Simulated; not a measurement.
The system is EuGe3Ir.

```xyz
5
Lattice="-2.2362 2.2362 5.0674 2.2362 -2.2362 5.0674 2.2362 2.2362 -5.0674" Properties=species:S:1:pos:R:3 pbc="T T T"
Ir    0.0000    0.0000    3.5240
Eu    0.0000    0.0000    0.0036
Ge    0.0000    0.0000    5.9226
Ge    0.0000    2.2362    2.4838
Ge    2.2362    0.0000    2.4838
```

The cell is a database's computed one.

| Item | Value |
| --- | --- |
| Program | unnamed code |
| Task | relaxation of cell and atoms |
| Functional | PBE |
| Dispersion | D3(BJ) |
| Potentials or basis | built-in PAW |
| Cutoff | 420 eV (not typed: the program's choice for these potentials) |
| k mesh | 8 × 8 × 8 |
| Occupations | fermi-dirac, width 0.05 eV |
| Spin | collinear spin, ferromagnetic start |
| Starting moments | [0.6, 7.0, 0.0, 0.0, 0.0] μB |

At the start: volume 20.27 Å³/atom.

**Question.** Where does the relaxation end?

**Answer.** It ends after 5 steps and the volume is 19.43 Å³/atom (-4.2 %); space group I4mm (No. 107, to 0.05 Å); moment 6.72 μB per cell.

The path:
| step | energy change (eV) | largest force (eV/Å) | volume (Å³) |
| --- | --- | --- | --- |
| 1 | 0.0000 | 0.1549 | 101.36 |
| 2 | -0.0502 | 0.0779 | 95.54 |
| 3 | -0.0589 | 0.0137 | 97.26 |
| 4 | -0.0590 | 0.0012 | 97.14 |
| 5 | -0.0574 | 0.0012 | 97.14 |

Final structure:
```yaml
crystal:
  lattice:
    - [-2.19994, 2.19994, 5.01766]
    - [2.19994, -2.19994, 5.01766]
    - [2.19994, 2.19994, -5.01766]
  atoms:
    - { symbol: Ir, position: [0.34932, 0.34932, 0.00000] }
    - { symbol: Eu, position: [0.00156, 0.00156, 0.00000] }
    - { symbol: Ge, position: [0.58651, 0.58651, 0.00000] }
    - { symbol: Ge, position: [0.74260, 0.24260, 0.50000] }
    - { symbol: Ge, position: [0.24260, 0.74260, 0.50000] }
```

Caveat: the plane-wave basis is chosen anew once the cell has moved, so the energies of steps on either side of that aren't comparable; without U or exact exchange the f levels are misplaced, which can close gaps and shift moments and volumes; pairwise dispersion overbinds metals, which lowers pressure and volume.

Cost: the PBE+D3(BJ) cell relaxation behind this (5 atoms in its input) took 1.9 min (wall time) on 2 threads of Intel Xeon 6975P-C (Granite Rapids), with a peak memory of 0.77 GiB. Command: `dft run input.yaml --threads 2 --pin off --max-ram 5632MiB --backend cpu --events-out ev --progress --plain --runs-dir out`. The host was shared, so the time is rough. The program was a development build.
